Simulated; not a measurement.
Checking a converged run of CrAgO₂

We look at CrAgO₂: the coordinates of a database entry, unrelaxed (space group R-3m, primitive cell doubled), with 8 atoms per cell. Forces or pressure are large there, so the entry is far from the computed equilibrium and may be faulty or of a sample under other conditions, or the chosen U doesn't suit it. Source: COD entry 1509265; it may be a high-temperature, high-pressure or metastable form.

The calculation used DFT, PBE+U, PAW, plane waves, scalar-relativistic in a development build ahead of 0.2.0.

```yaml
crystal:
  lattice:
    - [0.0, -1.70087368, -12.16666]
    - [-2.94599964, 0.0, 0.0]
    - [0.0, 1.70087368, -6.08333]
  atoms:
    - { symbol: O, position: [0.875, 0.0, 0.875] }
    - { symbol: O, position: [0.375, 0.5, 0.875] }
    - { symbol: O, position: [0.625, 0.5, 0.125] }
    - { symbol: O, position: [0.125, 0.0, 0.125] }
    - { symbol: Ag, position: [0.0, 0.0, 0.0] }
    - { symbol: Ag, position: [0.5, 0.5, 0.0] }
    - { symbol: Cr, position: [0.0, 0.5, 0.5], spin: 1.95 }
    - { symbol: Cr, position: [0.5, 0.0, 0.5], spin: -1.95 }
magnetization:
  spin_polarized: true
hamiltonian:
  xc: pbe
  pseudopotentials: { kind: paw }
  hubbard: { sites: [{ species: Cr, l: d, u_eff: 3.7 }] }
basis:
  ecutwfc: 420
kpoints:
  mp_grid: { grid: [3, 5, 6] }
scf:
  occupations: { method: fermi_dirac, width: 0.05 }
  lower_state_search: "off"
output:
  forces: true
  stress: true
  write_density: true
  write_potential: true
  elf: true
  volumetric_format: npy
```

Command:
```sh
dft run input.yaml --threads 2 --pin off --max-ram 5120MiB --backend cpu --events-out ev --progress --plain --runs-dir out
```

Wall time and machine: 14 s on 2 threads of Intel(R) Xeon(R) Processor @ 2.70GHz (shared host), peak memory 0.69 GiB.

The end of the output:

```
SCF converged after 14 iterations
Magnetization: 0.0000 μB (45.0000 up, 45.0000 down)
Absolute magnetization: 5.9744 μB (∫|ρ↑−ρ↓|, with the PAW one-centre terms)
Spin contamination: 3.0077 ħ² per cell (⟨S²⟩ above its minimum at these occupations)
Per-site moments (μB) at R_I (Å): [(-0.0197, 0.7685), (0.0197, 0.7685), (0.0197, 0.7685), (-0.0197, 0.7685), (-0.0094, 0.9410), (0.0094, 0.9410), (2.2244, 0.7685), (-2.2244, 0.7685)]
Free energy (F): -24199.818389 eV
Harris-Foulkes:  -24199.818389 eV  (|F-HF|=8.03e-9)
Internal energy: -24199.818323 eV  (E = F + TS)
E sigma→0 (E₀):  -24199.818356 eV
Entropy (-TS):   -0.000065 eV (-0.008 meV/atom)
Fermi energy:    13.493302 eV
--- Forces (eV/Å), atoms counted from 1 ---
  atom   1  O      0.00000000    -0.05552559    -5.66245422
  atom   2  O      0.00000000    -0.05552559    -5.66245422
  atom   3  O     -0.00000000     0.05552559     5.66245422
  atom   4  O     -0.00000000     0.05552559     5.66245422
  atom   5  Ag    -0.00000000     0.00000000    -0.00000000
  atom   6  Ag    -0.00000000     0.00000000     0.00000000
  atom   7  Cr    -0.00000000     0.00000000     0.00000000
  atom   8  Cr    -0.00000000     0.00000000    -0.00000000
--- Stress (GPa, compression-positive) ---
       39.276256      -0.000000       0.000000
       -0.000000      39.572141       0.334628
        0.000000       0.334635      18.768261
  P = ⅓ Tr σ = 32.5389 GPa (325.389 kbar)
```

The mesh is too coarse to rank close states of a metal with certainty: differences of some tens of meV/atom may change, at times in sign.

A static U favours moments and orbital order; the result depends on U and need not be the measured state.

Site moments are taken inside atomic spheres and don't add up to the total.

Eigenvalues of the Hubbard occupation matrices: Cr7 up 0.33 0.35 0.96 0.97 0.97, down 0.09 0.09 0.10 0.27 0.28; Cr8 up 0.09 0.09 0.10 0.27 0.28, down 0.33 0.35 0.96 0.97 0.97.

Task: The run converged. Is this the lowest state of the cell, and if not, what lies lower and how is it reached?

Result: No, on this mesh. A state 8.7 meV/atom (0.070 eV per cell) lower exists in this cell: ferromagnetic, site moments Cr7 2.26, Cr8 2.26 μB, total 5.96 μB per cell, no gap on the k-mesh. It was reached from: parallel moments, default search for lower states [Cr7 3.00, Cr8 3.00 μB]; a moment on one site alone, plain SCF [Cr8 3.00 μB]. Its occupation eigenvalues are Cr7 up 0.35 0.35 0.95 0.97 0.97, down 0.08 0.09 0.09 0.26 0.26; Cr8 up 0.35 0.35 0.95 0.97 0.97, down 0.08 0.09 0.09 0.26 0.26. The wrong state matters: forces differ by up to 0.07 eV/Å (largest force 5.62 there, 5.66 eV/Å here). This multiple of the primitive cell fits some opposed orders; other multiples fit others. The order of the states may change once the cell relaxes. Orders that need a larger cell or non-collinear spins weren't tried.
